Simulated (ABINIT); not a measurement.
A calculation with ABINIT 10.8.3 (patched build) of NbRu (ASE script, structure typed inline):

run.py

```python
import json, os
import numpy as np
from ase.units import GPa
from ase.calculators.abinit import Abinit, AbinitProfile
from ase import Atoms

atoms = Atoms(['Ru', 'Nb'],
              cell=[[2.328933252, -1.637125, 0.0], [2.328933252, 1.637125, 0.0], [-0.0144865691, 0.0, 4.2370870204]],
              scaled_positions=[[0.5, 0.5, 0.5], [0.0, 0.0, 0.0]],
              pbc=True)

profile = AbinitProfile(command='abinit', pp_paths=[os.path.abspath('pseudos')])
params = dict(
    pps='pawxml', xc='PBE',
    chksymtnons=0,
    tolsym=1e-06,
    ecut=435.3822,
    pawecutdg=870.7644,
    pawxcdev=0,
    kptopt=1,
    ngkpt=[10, 10, 6],
    nshiftk=1,
    shiftk=[0.0, 0.0, 0.0],
    ixc=11,
    nband=19,
    occopt=3,
    tsmear=0.05,
    nstep=100,
    tolvrs=1e-09,
    prtwf=0,
    prtden=0,
)

atoms.calc = Abinit(profile=profile, directory='run', **params)
energy = atoms.get_potential_energy()
forces = atoms.get_forces()
stress = atoms.get_stress()
print(f'energy {energy:.6f} eV')
print('forces (eV/A)')
print(np.round(forces, 5))
print('stress (GPa, Voigt, tension positive)', np.round(stress / GPa, 4))
json.dump(dict(energy=energy, forces=forces.tolist(), stress=stress.tolist(), cell=atoms.cell.tolist(), frac=atoms.get_scaled_positions(wrap=False).tolist()), open('results.json', 'w'))
```

Potentials or basis: JTH PAW PBE v2.0.

Run with:

```sh
$ python run.py
```

The cell comes from a database or a generator and needn't be the stable form of this composition.

Q: Write the same calculation in another form: native input, structure typed inline.

A: As run:

Contents of run.abi:

```
# Pseudopotentials
pp_dirpath "./"
pseudos "Ru.GGA_PBE-JTH.xml, Nb.GGA_PBE-JTH.xml"

# Structure
acell 2.8467715676 2.8467715676 4.2371117851 Angstrom
rprim
     0.8180962879    -0.5750812670     0.0000000000
     0.8180962879     0.5750812670     0.0000000000
    -0.0034189726     0.0000000000     0.9999941553
ntypat 2
znucl 44 41
natom 2
typat 1 2
xred
     0.5000000000     0.5000000000     0.5000000000
     0.0000000000     0.0000000000     0.0000000000
chkprim 0
chksymtnons 0
tolsym 1.0e-6

# Plane-wave basis
ecut 16.0
pawecutdg 32.0
pawxcdev 0

# k points
kptopt 1
ngkpt 10 10 6
nshiftk 1
shiftk 0.0 0.0 0.0

# Exchange and correlation
ixc 11

# Bands and occupations
nband 19
occopt 3
tsmear 0.05 eV

# SCF cycle
nstep 100
tolvrs 1.0e-9

# Output
iomode 3
prtwf 0
prteig 0
prtebands 0
enunit 1
prtden 1
prtvha 1
prtvclmb 1
prtpot 1
```

Potentials or basis: JTH PAW PBE v2.0.

Command:

```bash
$ abinit run.abi > log 2>&1
```

Both were run:

|  | ASE script, structure typed inline | native input, structure typed inline |
| --- | --- | --- |
| Pressure | -2.9 GPa | -2.9 GPa |
| Band gap on the k mesh | none (metal or under the smearing width) | none (metal or under the smearing width) |
| Valence electrons inside the program's atomic spheres | Ru 13.68; Nb 10.16 | Ru 13.68; Nb 10.16 |

Keys that steer only the numerical path or the files written may differ.

Two timed runs behind this (PBE single point; inputs of 2 atoms) took 1.8 min of wall time each, on one thread of Arm Neoverse N1. The hosts were shared, so the times are rough.
